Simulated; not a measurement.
ZrO2:

```
CELL_PARAMETERS angstrom
5.26000 0.00000 0.00000
0.00000 5.06800 0.00000
0.00000 0.00000 5.07700
ATOMIC_POSITIONS crystal
Zr 0.53000 0.73300 0.25000
Zr 0.47000 0.26700 0.75000
Zr 0.03000 0.26700 0.25000
Zr 0.97000 0.73300 0.75000
O 0.72900 0.46300 0.50000
O 0.27100 0.53700 0.00000
O 0.22900 0.53700 0.50000
O 0.77100 0.46300 0.00000
O 0.86100 0.93200 0.39400
O 0.13900 0.06800 0.89400
O 0.36100 0.06800 0.39400
O 0.63900 0.93200 0.89400
```

Measurements of this composition are mostly on another form, of space group No. 14.

```yaml
Program: an electronic-structure code
Task: relaxation of cell and atoms
Functional: BLYP
Dispersion: D3(BJ)
Potentials_or_basis: built-in PAW
Cutoff: "420 eV (not typed: the program's choice for these potentials)"
k_mesh: 5 × 5 × 5
Occupations: fermi-dirac, width 0.05 eV
Spin: no spin polarisation
```

At the start: volume 11.28 Å³/atom.

**Question.** Where does the relaxation end?

**Answer.** It ends after 9 steps and the volume is 11.47 Å³/atom (+1.7 %); space group Pca2_1 (No. 29, to 0.05 Å).

Step by step:
```
step  energy change (eV)  largest force (eV/Å)  volume (Å³)
   1              0.0000                0.2715       135.34
   2             -0.0282                0.1086       138.29
   3             -0.0349                0.0935       137.84
   4             -0.0374                0.0918       137.44
   5             -0.0392                0.0243       137.48
   6             -0.0390                0.0037       137.56
   7             -0.0515                0.0039       137.56
   8             -0.0510                0.0011       137.67
   9             -0.0516                0.0011       137.67
```

Final structure:
```
Zr O
1.0
     5.30029    0.00000    0.00000
     0.00000    5.08268    0.00000
     0.00000    0.00000    5.11017
Zr O
4 8
Direct
  0.53084 0.73350 0.25205
  0.46916 0.26650 0.75205
  0.03084 0.26650 0.25205
  0.96916 0.73350 0.75205
  0.73069 0.46154 0.50034
  0.26931 0.53846 0.00034
  0.23069 0.53846 0.50034
  0.76931 0.46154 0.00034
  0.86687 0.93123 0.39161
  0.13313 0.06877 0.89161
  0.36687 0.06877 0.39161
  0.63313 0.93123 0.89161
```

Caveat: the plane-wave basis is chosen anew once the cell has moved, so the energies of steps on either side of that aren't comparable; the pressure holds a Pulay correction of +0.8 GPa for the finite cutoff; the PAW data sets come from PBE, with cores solved anew for the run's functional, which leaves a small shift of forces and pressure.

Run time: a run of the BLYP+D3(BJ) cell relaxation behind this (12 atoms in its input) took 62 s of wall time on 4 threads of Arm Neoverse V1, with a peak memory of 0.55 GiB. Command: `dft run input.yaml --threads 4 --pin off --max-ram 11264MiB --backend cpu --events-out ev --progress --plain --runs-dir out`. The host was shared, so the time is rough. The program was a development build.
